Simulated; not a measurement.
Space group P6_3/mmc (No. 194). a = 4.335 Å, b = 4.335 Å, c = 5.553 Å, α = 90.00°, β = 90.00°, γ = 120.00°
```
atom site symmetry x y z
  Sn    2c      -6m2  0.3333  0.6667  0.2500
  Au    2a      -3m.  0.0000  0.0000  0.0000
```

Equation of state of this SnAu structure (not necessarily the ground state), with shape and atoms relaxed at each volume where symmetry leaves them free. It has no gap at any of these volumes. Theory: DFT PBEsol, scalar-relativistic, plane waves, PAW.

Settings: cutoff 420 eV, Γ-centred mesh 12×12×8 on the computed 4-atom cell, Gaussian smearing of 0.10 eV; no spin polarisation.

```
V (Å³/atom) E − E(largest V) (meV/atom) P (GPa)
     21.238                         5.20     6.40
     21.916                       -14.18     2.87
     22.594                       -20.02    -0.04
     23.272                       -14.69    -2.45
     23.950                         0.00    -4.47
```

Question: Fit a third-order Birch–Murnaghan equation to E(V).

Answer: V0 = 22.59 Å³/atom, B0 = 88 GPa, B0' = 5.2.

Spin-orbit coupling is left out, which matters for the bands of heavy elements.

Wall times with 4 atoms in the input, where recorded: PBEsol fixed-volume relaxation (7 runs), 21 to 73 s each; PBEsol cell relaxation, 25 s. They ran on one thread of various AMD EPYC and Intel Xeon processors. Each time covers all that its run computed. The hosts were shared, and the program was a development build.
